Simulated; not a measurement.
# Hf3N2: the cost of one run

Computed with an electronic-structure code (DFT PBE, scalar-relativistic, plane waves, PAW, unless a step's input says otherwise).

1 further run of the same task is left out (set aside as unsound or not needed). Runs told in other sessions of the task aren't counted.

## (1) Starting point

Symmetry: R-3m, No. 166, trigonal system. The conventional cell has a = 3.226 Å, b = 3.226 Å, c = 23.382 Å, α = 90.00°, β = 90.00°, γ = 120.00°. Around Hf (site symmetry 3m) lie 3 N at 2.30 Å. Hf (site symmetry -3m) has 6 N at 2.27 Å in its first shell of neighbours. N (site symmetry 3m) has 6 Hf at 2.27 to 2.30 Å in its first shell of neighbours.

As a file:

```
CELL_PARAMETERS angstrom
1.61304 0.93129 7.79384
-1.61304 0.93129 7.79384
0.00000 -1.86257 7.79384
ATOMIC_POSITIONS crystal
Hf 0.77927 0.77927 0.77927
Hf 0.22073 0.22073 0.22073
Hf 0.00000 0.00000 0.00000
N 0.61149 0.61149 0.61149
N 0.38851 0.38851 0.38851
```

It goes back to an entry of the Materials Project, which need not be the stable form.

This cell was relaxed beforehand with the same method: volume 14.05 Å³/atom, gap on the mesh none (metal).

## (2) Bulk reference on the slab's mesh

Input file input.yaml:

```yaml
crystal:
  lattice:
    - [3.2260730537, 0.0, 0.0]
    - [0.0, 8.013314026, 0.0]
    - [1.6130365268, -0.6493909582, 2.7173428002]
  atoms:
    - { symbol: Hf, position: [0.2207324779, 0.3378025662, 0.5585350441] }
    - { symbol: Hf, position: [0.7792675221, 0.6621974338, 0.4414649559] }
    - { symbol: Hf, position: [0.0, 0.0, 0.0] }
    - { symbol: "N", position: [0.3885094053, 0.834471784, 0.2229811893] }
    - { symbol: "N", position: [0.6114905947, 0.165528216, 0.7770188107] }
basis:
  ecutwfc: 420
kpoints:
  mp_grid: { grid: [11, 5, 13] }
hamiltonian:
  xc: pbe
scf:
  occupations: { method: gaussian, width: 0.1 }
output:
  forces: true
  stress: true
  eigenvalues: true
```

The run is started by

```
dft run input.yaml --threads 8 --pin off --max-ram 15360MiB --backend cpu --events-out ev --progress --plain --runs-dir out
```

What time and memory should one allow on 8 threads of Intel Xeon 6975P-C (Granite Rapids), shared host?

About 6.6 s, with a peak of 1.2 GiB.
